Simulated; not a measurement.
ZrH: strain energy, fitted

ZrH, P4_2/mmc, a = 3.243 Å, c = 4.982 Å. The structure is a COD entry; whether it is the stable form wasn't checked. The program: r2SCAN, PAW, 500 eV, Γ-centred 16×16×10 mesh on 4 atoms, Gaussian smearing 0.10 eV; no spin polarisation. Series: shear of c along a, cell held, atoms relaxed; x is the strain in per cent (engineering shear). y is the free energy over the unstrained cell, V0 = 13.100 Å³/atom. Symmetry makes y even in x.

```tsv
x (%)	y (meV/atom)
0.0	0.00
1.0	0.27
2.0	1.06
3.0	2.37
4.0	?
6.0	9.33
```

Question: Fit y = c2 x² + c4 x⁴ to the other rows, turn c2 into a modulus, and predict the missing energy.

Answer: Least squares on the rows shown. y = 0.2650 x² − 0.0001629 x⁴. In eV per unit strain² c2 is 2.650; this is the shear stiffness (E = ½ C V0 γ²): 2 × 2.650 × 160.2 / (13.100) = 65 GPa. At x = 4.0 the fit asked for gives 4.20 meV/atom. The run gave 4.20 meV/atom, the same to the digits shown.

Timing: 6 of the runs behind this (inputs of 4 atoms) took 33 s to 4.1 min of wall time each (median 3.6 min), on one thread of Arm Neoverse V1 or virtual AMD Turin (Zen 5). The hosts were shared, and the program was a development build.
